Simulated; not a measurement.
Cost of a DFT run on Ca₈SBr₁₅

```yaml
crystal:
  lattice:
    - [-6.6549723, 6.90552784, 4.36577197]
    - [6.6549723, -6.90552784, 4.36577197]
    - [6.6549723, 6.90552784, -4.36577197]
  atoms:
    - { symbol: Ca, position: [0.0, 0.0, 0.0] }
    - { symbol: Ca, position: [0.5, 0.5, 0.0] }
    - { symbol: Ca, position: [0.5, 0.0, 0.5] }
    - { symbol: Ca, position: [0.0, 0.5, 0.5] }
    - { symbol: Ca, position: [0.5, 0.5, 0.5] }
    - { symbol: Ca, position: [0.0, 0.0, 0.5] }
    - { symbol: Ca, position: [0.0, 0.5, 0.0] }
    - { symbol: Ca, position: [0.5, 0.0, 0.0] }
    - { symbol: S, position: [0.16373613, 0.13772478, 0.30146091], spin: 1.0 }
    - { symbol: Br, position: [0.66373613, 0.63772478, 0.30146091] }
    - { symbol: Br, position: [0.66373613, 0.13772478, 0.80146091] }
    - { symbol: Br, position: [0.16373613, 0.63772478, 0.80146091] }
    - { symbol: Br, position: [0.33626387, 0.36227522, 0.69853909] }
    - { symbol: Br, position: [0.83626387, 0.86227522, 0.69853909] }
    - { symbol: Br, position: [0.83626387, 0.36227522, 0.19853909] }
    - { symbol: Br, position: [0.33626387, 0.86227522, 0.19853909] }
    - { symbol: Br, position: [0.33626387, 0.63772478, 0.47398865] }
    - { symbol: Br, position: [0.83626387, 0.13772478, 0.47398865] }
    - { symbol: Br, position: [0.83626387, 0.63772478, 0.97398865] }
    - { symbol: Br, position: [0.33626387, 0.13772478, 0.97398865] }
    - { symbol: Br, position: [0.66373613, 0.36227522, 0.52601135] }
    - { symbol: Br, position: [0.16373613, 0.86227522, 0.52601135] }
    - { symbol: Br, position: [0.16373613, 0.36227522, 0.02601135] }
    - { symbol: Br, position: [0.66373613, 0.86227522, 0.02601135] }
magnetization:
  spin_polarized: true
kpoints:
  mp_grid: { grid: [3, 3, 3] }
scf:
  occupations: { method: fermi_dirac, width: 0.01 }
hamiltonian:
  xc: pbe
  pseudopotentials: { kind: paw }
output:
  forces: true
  stress: true
  populations: true
  efg:
    quadrupole_moments_barn: { Ca: -0.0408, S: -0.0694, Br: 0.2579 }
    contact_densities: true
```

```sh
dft run input.yaml --threads 4 --pin off --max-ram 8192MiB --backend cpu --events-out ev --progress --plain --runs-dir out
```

It runs on 4 threads of Intel Xeon Platinum 8175M CPU @ 2.50GHz (Skylake/Cascade Lake) (x86_64; 4 cores open to the job, memory cap 8.0 GiB, no GPU), a shared host with a load of 0.1 a core.

(1) How much time and memory should be set aside?

Results:

(1) About 1.7 min of wall time (6.5 min of CPU time) and 2.9 GiB. The run holds 191 valence electrons in 120 bands, about 15711 plane waves a k-point and 10 irreducible k-points, and took 13 SCF iterations. Times on a shared host vary by tens of per cent.
